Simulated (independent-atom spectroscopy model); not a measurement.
Neutron scattering length density of KY₂CuS₄

Material: KY₂CuS₄, density 3.77 g/cm³ (from a cell in the Crystallography Open Database). Computed from tabulated neutron scattering lengths and cross sections; absorption goes as the wavelength, and magnetic scattering is left out.

Wavelength 4.75 Å.

| Property | Result |
| --- | --- |
| Scattering length density | 2.13 × 10⁻⁶ Å⁻² |
| Critical q | 0.0103 Å⁻¹ |
| Absorption coefficient | 0.155 cm⁻¹ |
| Incoherent coefficient | 0.00638 cm⁻¹ |
| N × coherent cross section (no crystal structure) | 0.157 cm⁻¹ |
| 1/e length, absorption and incoherent | 62.0 mm |
| X-ray scattering length density at Cu Kα (rₑNΣf₁, Henke) | 29.6 × 10⁻⁶ Å⁻² |

Cost: the calculation behind this (16 atoms in its input) took 0.01 s of wall time on one thread of Intel Xeon at 2.6 GHz. The host was shared with other jobs, which can slow a run.
